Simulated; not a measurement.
## What moves the field gradients of Cu2O with Be replacing Cu?

Cell of run 1: a supercell of Cu2O (cuprite type, Pn-3m) built from a COD entry (the entry's cell lengths or inner coordinates differ somewhat from later room-temperature determinations), with all atoms left at the host's positions.

Space group R-3m:H (No. 166); a = 12.0491, c = 7.3785 Å, γ = 120.00°.

```
site  Wyckoff  site symmetry       x       y       z
  Be       3a            -3m  0.0000  0.0000  0.0000
 Cu2       9e           .2/m  0.6667  0.8333  0.3333
 Cu5      18h             .m  0.9167  0.0833  0.3333
 Cu6      18f             .2  0.2500  0.2500  0.0000
 O17       6c             3m  0.0000  0.0000  0.7500
 O18      18h             .m  0.6667  0.8333  0.0833
```

One atom of each set is listed; the run and its k-mesh use a cell of 24 atoms with edges of 7.38, 7.38, 7.38 Å.

Relaxed positions (PBE, cell held):

Be (0.0000, 0.0000, 0.0000)
Cu2 (0.6667, 0.8333, 0.3333)
Cu5 (0.9177, 0.0823, 0.3121)
Cu6 (0.2567, 0.2567, 0.0000)
O17 (0.0000, 0.0000, 0.7974)
O18 (0.6611, 0.8306, 0.0812)

All runs are DFT with the program (plane waves and PAW, scalar-relativistic unless spin–orbit coupling is named, Γ-centred meshes, Fermi–Dirac smearing where given) in this cell, at cell charge +1.

Run 1: PBE, atoms at the host's positions; 420 eV, 3×3×3 k-points, smearing 0.01 eV.
Run 2: PBE, atoms relaxed; 420 eV, 3×3×3 k-points, smearing 0.01 eV.
Run 3: r2SCAN, at the relaxed atoms; 500 eV, 3×3×3 k-points, smearing 0.01 eV.

| run | Be V_zz (η) | Cu2 V_zz (η) | Cu5 V_zz (η) | Cu6 V_zz (η) |
| --- | --- | --- | --- | --- |
| 1 | -0.97 (0.00) | -5.19 (0.01) | -5.11 (0.18) | -4.73 (0.76) |
| 2 | -1.66 (0.00) | -4.54 (0.17) | -3.91 (0.32) | -4.31 (0.36) |
| 3 | ? | ? | ? | ? |

V_zz in 10²¹ V/m²; 4 of the 6 sets of like atoms are followed.

Problem. Estimate the row of run 3.

Solution. Be: -1.68 (0.00); Cu2: -6.96 (0.11); Cu5: -6.28 (0.19); Cu6: -6.72 (0.24). It lies nearest to run 1, from whose tensors on these sites it differs by 2.01 at most (largest principal value of the difference, on Cu6). Taken one at a time, the functional (r2SCAN with its higher cutoff) moves the tensors on these sites by up to 2.42 (largest principal value of the change, on Cu2), the positions of the atoms (as given or relaxed) by 1.57 (Cu5).

The defect repeats with the cell of 24 atoms, so it feels its images: sites between two images don't show the values beside a lone defect, and zeros or small values of η there can come from the images' arrangement. Cu carries a gradient in the pure host already, so the values there aren't the defect's effect alone. A uniform background compensates the cell's charge. Semilocal functionals underestimate gradients at Cu(I) with two or three neighbours, in Cu₂O by a fifth to nearly a half. The relaxation keeps the site symmetry -3m of the start, so the impurity can't leave its site, and an angle of 180° at it is imposed, not found; a start off the site could end lower. In run 1 the gap is small for the k-mesh or the smearing, and small gradients can still move by 0.1 × 10²¹ V/m² or more. In run 1 the atoms aren't at the calculated equilibrium (largest force 3.0 eV/Å).

Timing: 3 timed runs behind this (inputs of 24 atoms) took 55 s to 3.4 min of wall time each, on one thread of Arm Neoverse V1. Launch command: `dft run input.yaml --threads 1 --pin off --max-ram 3072MiB --backend cpu --events-out ev --progress --plain --runs-dir out`. The machines were shared, and the program was a development build.
